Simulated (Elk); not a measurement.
## As: band structure with TB-mBJ

The system is As.

```xyz
2
Lattice="1.8808 1.0859 3.5141 -1.8808 1.0859 3.5141 0.0000 -2.1718 3.5141" Properties=species:S:1:pos:R:3 pbc="T T T"
As    0.0000    0.0000    2.3825
As    0.0000    0.0000    8.1597
```

```json
{
 "Program": "Elk 11.2.3 (patched build)",
 "Task": "band structure",
 "Functional": "TB-mBJ",
 "Potentials or basis": "APW+lo",
 "rgkmax": "8",
 "k mesh": "9 × 9 × 9",
 "Occupations": "fermi-dirac, width 0.05 eV",
 "Spin": "no spin polarisation",
 "Band path": "G-L-B1",
 "tasks": "[0, 21]",
 "Muffin-tin radii": "As 2.21 bohr",
 "gmaxvr": "14",
 "lmaxapw": "10",
 "lmaxo": "10",
 "nrmtscf": "1.5",
 "nempty": "8",
 "epsengy": "1e-05",
 "maxscl": "120",
 "mixtype": "1",
 "beta0": "0.15",
 "metagga": "yes"
}
```

| Item | Value |
| --- | --- |
| Band gap along the path | none (metal or under the smearing width) |
| Density of states at the Fermi level | 0.17 states/eV per cell |

Levels at the corners of the path, in eV from the Fermi level:
| point | band 13 | band 14 | band 15 | band 16 | band 17 | band 18 |
| --- | --- | --- | --- | --- | --- | --- |
| Γ | -2.80 | -2.45 | -2.45 | 1.53 | 2.83 | 2.83 |
| L | -3.28 | -3.08 | -0.57 | -0.26 | 0.34 | 1.31 |
| B1 | -6.15 | -5.59 | -1.67 | 1.26 | 5.22 | 5.41 |

Wall time 4.3 min on 4 threads of Arm Neoverse V1, with other jobs on the host, peak memory 0.35 GiB.

Caveat: this is a model potential without an energy functional, so only levels have meaning; some core charge leaks from the spheres.
